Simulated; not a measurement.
# BaLiF3: properties at the relaxed cell

The task here is to estimate one member of a computed series from the others.

Computed with an electronic-structure code (DFT PBE, scalar-relativistic, plane waves, PAW, unless a step's input says otherwise).

1 further run of the same task is left out (set aside as unsound or not needed).

## The system as given

Symmetry: Pm-3m, No. 221, cubic system. Conventional cell: a = 4.035 Å, b = 4.035 Å, c = 4.035 Å, α = 90.00°, β = 90.00°, γ = 90.00°. Ba (site symmetry m-3m) has 12 F at 2.85 Å as nearest neighbours. Li (site symmetry m-3m) has 6 F at 2.02 Å as nearest neighbours. F (site symmetry 4/mmm) has 2 Li at 2.02 Å and 4 Ba at 2.85 Å as nearest neighbours.

Structure file:

```
CELL_PARAMETERS angstrom
4.03471 0.00000 0.00000
0.00000 4.03471 0.00000
0.00000 0.00000 4.03471
ATOMIC_POSITIONS crystal
Ba 0.00000 0.00000 0.00000
Li 0.50000 0.50000 0.50000
F 0.00000 0.50000 0.50000
F 0.50000 0.50000 0.00000
F 0.50000 0.00000 0.50000
```

It goes back to an entry of the Materials Project, which need not be the stable form.

This cell was relaxed beforehand with the same method: volume 13.14 Å³/atom, gap on the mesh 6.67 eV.

Set-up of the first run:

input.yaml reads:

```yaml
crystal:
  lattice:
    - [4.0347118216, 0.0, 0.0]
    - [0.0, 4.0347118216, 0.0]
    - [0.0, 0.0, 4.0347118216]
  atoms:
    - { symbol: Ba, position: [0.0, 0.0, 0.0] }
    - { symbol: Li, position: [0.5, 0.5, 0.5] }
    - { symbol: F, position: [0.0, 0.5, 0.5] }
    - { symbol: F, position: [0.5, 0.5, 0.0] }
    - { symbol: F, position: [0.5, 0.0, 0.5] }
basis:
  ecutwfc: 420
kpoints:
  mp_grid: { grid: [6, 6, 6] }
hamiltonian:
  xc: pbesol
scf:
  occupations: { method: gaussian, width: 0.02 }
output:
  forces: true
  stress: true
  eigenvalues: true
relax:
  adjacent_minimum: "off"
  f_tol: 0.005
  max_steps: 50
  cell: { stress_tol: 0.05 }
```

Run with:

```bash
> dft run input.yaml --threads 2 --pin off --max-ram 5120MiB --backend cpu --events-out ev --progress --plain --runs-dir out
```

Steps of the session up to this table: The cell under PBEsol; The cell under PBE+D3(BJ); Relaxing with LDA; The cell under r2SCAN.

One table of the session follows, with a row left open; its other results are not shown here.

It belongs to the step «Relaxed cells side by side». 

| functional | a (Å) | b (Å) | c (Å) | volume (Å³/atom) | gap on the mesh (eV) |
| --- | --- | --- | --- | --- | --- |
| PBE | 4.035 | 4.035 | 4.035 | 13.14 | 6.67 |
| PBEsol | 3.958 | 3.958 | 3.958 | 12.40 | 6.62 |
| PBE+D3(BJ) | 3.997 | 3.997 | 3.997 | 12.77 | 6.72 |
| LDA | 3.888 | 3.888 | 3.888 | 11.75 | 6.67 |
| r2SCAN | ? | ? | ? | ? | ? |

Estimate the missing values for r2SCAN.

As computed: a (Å): 3.981; b (Å): 3.981; c (Å): 3.981; volume (Å³/atom): 12.62; gap on the mesh (eV): 7.40. In the column «a (Å)» it lies between PBEsol (3.958) and PBE+D3(BJ) (3.997).

Wall times with 5 atoms in the input, where recorded: PBEsol cell relaxation, 3.5 s; PBE+D3(BJ) cell relaxation, 4.2 s; PBE cell relaxation, 4.5 s; LDA cell relaxation, 6.1 s; r2SCAN cell relaxation, 6.1 s. They ran on 2 threads of Intel Xeon 6975P-C (Granite Rapids). Each time covers all that its run computed. The hosts were shared with other jobs. The program was a development build.
